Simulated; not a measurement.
Crystal: TePb.

```xyz
2
Lattice="0.0000 3.2310 3.2310 3.2310 0.0000 3.2310 3.2310 3.2310 0.0000" Properties=species:S:1:pos:R:3 pbc="T T T"
Pb    0.0000    0.0000    0.0000
Te    3.2310    3.2310    3.2310
```

Base run:

```yaml
Program: an electronic-structure code
Functional: r2SCAN
Potentials_or_basis: all-electron LAPW, scalar-relativistic
Cutoff: 179 eV (chosen from the basis error)
Basis_error_allowed: 0.001 eV/atom
k_mesh: 7 × 7 × 7
Occupations: fermi-dirac, width 0.05 eV
Spin: no spin polarisation
```

Its results: pressure 1.5 GPa.

The run is repeated on the same cell with these changes: functional from r2SCAN to PBE. What comes out?

Pressure 2.1 GPa.

Timing: of two timed runs behind this (inputs of 2 atoms), the shorter needed 7.6 s of wall time and the longer 19 s, on one thread of Arm Neoverse V2. The hosts were shared, so the times are rough. The program was a development build.
